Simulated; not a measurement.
Relaxed (111) slab cut from GaAs (space group P6_3mc (No. 186)); the slab's formula is GaAs, its outer planes GaAs (top) and GaAs (bottom):

```xyz
22
Lattice="6.9093 0.0000 0.0000 -3.4546 6.8721 0.0000 0.0000 0.0000 24.7839" Properties=species:S:1:pos:R:3 pbc="T T T"
As    2.2742    5.1168    7.4715
Ga   -2.8570    6.4159    8.2698
As    1.2829    1.9074    8.1989
Ga   -0.7975    2.6774    9.1132
As   -1.1036    5.0546    9.4495
Ga    1.2469    5.7889    9.5125
As    4.5706    1.2528   10.3141
Ga    2.2484    2.0842   10.4609
As    2.3123    4.3967   11.3025
Ga   -2.2904    5.1681   11.5958
As    1.1289    0.6982   12.1932
Ga    5.7277    1.4734   12.4729
As   -1.1543    3.8082   13.3046
Ga    1.1823    4.5063   13.4450
As    4.5044    0.0166   14.0550
Ga    2.2445    0.9109   14.3409
As    2.4291    3.2508   15.1639
Ga    4.7729    4.0281   15.5543
As   -2.2478    6.5444   16.2566
Ga    5.8887    0.5643   15.9012
As   -1.3321    2.4953   17.3253
Ga    1.0610    2.2428   16.9211
```

Computed with DFT PBEsol, scalar-relativistic, plane waves, PAW. Cutoff 420 eV; k points 6×5×1 on the computed 22-atom cell (Γ-centred); Gaussian smearing, width 0.05 eV; no spin polarisation. The cell repeats along c with a dipole correction in the vacuum.

The potential is the smooth part; its values at the atoms depend on the PAW datasets.

Problem. How does the plane-averaged electrostatic potential energy of an electron run along c, counted from the top of the valence band?

Solution. (z (Å), V (eV)): (2.48, 4.78), (2.75, 4.78), (3.03, 4.78), (3.30, 4.78), (3.58, 4.78), (3.86, 4.78), (4.13, 4.78), (4.41, 4.78), (4.68, 4.77), (4.96, 4.77), (5.23, 4.75), (5.51, 4.73), (5.78, 4.67), (6.06, 4.54), (6.33, 4.27), (6.61, 3.64), (6.88, 2.82), (7.16, 2.23), (7.44, 1.20), (7.71, -0.09), (7.99, -0.84), (8.26, -1.25), (8.54, -2.10), (8.81, -3.15), (9.09, -2.99), (9.36, -2.71), (9.64, -3.20), (9.91, -3.29), (10.19, -2.44), (10.46, -1.84), (10.74, -2.15), (11.02, -2.04), (11.29, -1.58), (11.57, -2.03), (11.84, -2.49), (12.12, -2.13), (12.39, -1.88), (12.67, -2.44), (12.94, -2.48), (13.22, -2.10), (13.49, -2.37), (13.77, -2.69), (14.04, -2.34), (14.32, -2.00), (14.59, -2.22), (14.87, -2.03), (15.15, -1.96), (15.42, -2.77), (15.70, -3.53), (15.97, -3.10), (16.25, -2.45), (16.52, -2.30), (16.80, -2.00), (17.07, -0.89), (17.35, 0.29), (17.62, 1.08), (17.90, 1.87), (18.17, 2.80), (18.45, 3.51), (18.73, 3.82), (19.00, 3.97), (19.28, 4.04), (19.55, 4.07), (19.83, 4.09), (20.10, 4.10), (20.38, 4.10), (20.65, 4.10), (20.93, 4.10), (21.20, 4.10), (21.48, 4.10), (21.75, 4.10), (22.03, 4.10), (22.31, 4.10)

The vacuum level lies 4.10 eV (top face) and 4.78 eV (bottom face) above the top of the valence band.

The reference crystal is the wurtzite form of GaAs, which isn't its usual structure.

Cost: 1 run of about 2.7 core-hours, on Intel Xeon Processor @ 2.70GHz (shared hosts).